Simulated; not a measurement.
# CoAs$_{3}$, a database entry at a rescaled volume

```
Co As
1.0
    -4.15751    4.15751    4.15751
     4.15751   -4.15751    4.15751
     4.15751    4.15751   -4.15751
Co As
4 12
Direct
  0.50000 0.50000 0.50000
  0.00000 0.00000 0.50000
  0.50000 0.00000 0.00000
  0.00000 0.50000 0.00000
  0.49340 0.15030 0.34310
  0.80720 0.15030 0.65690
  0.50660 0.84970 0.65690
  0.19280 0.84970 0.34310
  0.34310 0.49340 0.15030
  0.65690 0.80720 0.15030
  0.65690 0.50660 0.84970
  0.34310 0.19280 0.84970
  0.15030 0.34310 0.49340
  0.15030 0.65690 0.80720
  0.84970 0.65690 0.50660
  0.84970 0.34310 0.19280
```

Level: PBE, no spin polarisation; 420 eV; 6×6×6 Γ-centred mesh; fermi-dirac occupations (width 0.1 eV); the program, fixed geometry.

Q: Is the cell too large or too small?

A: The pressure is -1.9 GPa (compression positive), so with the atoms held at these fractions the cell would first shrink.

Q: Where is the largest force?

A: The largest is on As5 (and as large on other atoms): 0.25 eV/Å, components (0.00, -0.16, 0.19). It makes 61° with the line to a nearest neighbour, Co3 at 2.37 Å.

Q: Is there a gap?

A: It is a semimetal on this mesh, with about 0.1 states/eV a cell as the mean within 0.25 eV of the Fermi level, mostly As p (54 %) and Co d (30 %).

Q: Describe some of the short contacts.

A: Co–As at 2.37 Å: least valence density 0.51 e/Å³ and ELF 0.43 there. As–As at 2.50 Å: least valence density 0.53 e/Å³ and ELF 0.77 there. These are pseudo-fields; inside the PAW spheres they differ from the all-electron ones.

Q: What is the formation energy?

A: -0.30 eV an atom against the elements' usual phases (free molecules for gases, crystals otherwise, with no correction for O₂ or N₂), so it is bound against them; other compounds may still compete. Relaxing would lower it.

Origin: a database entry at a rescaled volume. Caveats: no spin polarisation, so a magnetic state may lie lower.

The run behind this (16 atoms in its input) needed 2.6 min (wall time) on one thread (processor not recorded). The program was a development build.
